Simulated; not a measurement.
# Several inputs for SrN2O6

Cell: a structure deposited in the COD whose atoms were relaxed with PBE, the cell held.

```cif
data_SrN2O6
_symmetry_space_group_name_H-M 'Pa-3'
_symmetry_Int_Tables_number 205
_cell_length_a 7.8100
_cell_length_b 7.8100
_cell_length_c 7.8100
_cell_angle_alpha 90.000
_cell_angle_beta 90.000
_cell_angle_gamma 90.000
loop_
_atom_site_label
_atom_site_type_symbol
_atom_site_symmetry_multiplicity
_atom_site_Wyckoff_symbol
_atom_site_fract_x
_atom_site_fract_y
_atom_site_fract_z
Sr Sr 4 a 0.0000 0.0000 0.0000
N N 8 c 0.3438 0.3438 0.3438
O O 24 d 0.2723 0.2833 0.4753
```

One atom of each set is listed.

Reference run. The numbers come from a DFT calculation (PBE, plane waves and PAW, scalar-relativistic, 420 eV cutoff, Γ-centred 3×3×3 k-points, Fermi–Dirac smearing 0.02 eV).

It gives V_zz (10²¹ V/m²) O 20.6 (η 0.68), Sr -2.51 (η 0.00), N -1.27 (η 0.00). Each of these runs changes the input as listed (caps on SCF iterations aside):

A. scf.lower_state_search: not typed → light
B. scf.eigensolver.kind: not typed → davidson

Task: How does each run end, and how far do the gradients move?

Result: 

```tsv
run	O V_zz (η)	Sr V_zz (η)	N V_zz (η)	largest change of a gradient tensor, all atoms	note
A	20.6 (0.68)	-2.50 (0.00)	-1.27 (0.00)	0.00	converged
B	20.6 (0.68)	-2.50 (0.00)	-1.27 (0.00)	0.00	converged
```

None of them moves a gradient tensor by more than 0.01.

On the reference run: Without spin–orbit coupling (the program notes it for Sr) the gradients can shift by some per cent, and by up to a factor of two, as the program warns.

Cost: 3 timed runs behind this (inputs of 36 atoms) took 16 to 56 s of wall time each, on one thread of Intel Xeon 6975P-C (Granite Rapids). Launch command: `dft run input.yaml --threads 1 --pin off --max-ram 3072MiB --backend cpu --events-out ev --progress --plain --runs-dir out`. The hosts were shared, and the program was a development build.
